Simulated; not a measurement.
**All-electron card of PbI2**

```
Pb I
1.0
     2.27850    1.31549    6.97900
    -2.27850    1.31549    6.97900
     0.00000   -2.63099    6.97900
Pb I
1 2
Direct
  0.00000 0.00000 0.00000
  0.24500 0.24500 0.24500
  0.75500 0.75500 0.75500
```

Atoms are numbered in the order listed.

The cell is COD entry 9009142, as deposited and not checked against the literature; nothing was relaxed.

Spin–orbit coupling is left out, though it moves levels of the heavy atoms by tenths of an eV or more.

All numbers are computed: DFT, PBE, all-electron LAPW, scalar-relativistic; DFT, PBE, PAW with the program's default frozen-core files, scalar-relativistic.

For LAPW: a Γ-centred 8×8×8 k mesh, Fermi–Dirac smearing of 0.02 eV, basis error target 1 meV/atom, no spin polarisation. PAW takes a cutoff of 420 eV at this cell. The runs share mesh, smearing and spin set-up. Values come from LAPW unless marked.

| Property | Result |
| --- | --- |
| Bader charges (from the PAW run) | Pb1 +0.92, I2 -0.46 e |
| Volume per atom | 282.3 bohr³ |

(1) Predict this quantity. Stress xx, yy, zz (compression positive).

(2) Give the computed value. Löwdin charges (with 0.07 e of the cell spilling out of the atomic basis, so their sizes and signs hang on that basis).

(3) Largest force: what does the calculation give?

(4) Give the computed value. Pressure at this cell.

(5) Give the computed value. Band gap.

Answers

(1) 1.78, 1.78, 1.94 GPa.

(2) Pb1 0.34, I2 -0.13 e.

(3) 0.149 eV/Å on I2.

(4) 18.3 kbar.

(5) 2.21 eV, direct at T (0.5, 0.5, 0.5).

Timing: of two timed runs behind this (inputs of 3 atoms), the shorter took 32 s of wall time and the longer 71 s, on one thread (processor not recorded). The program was a development build.
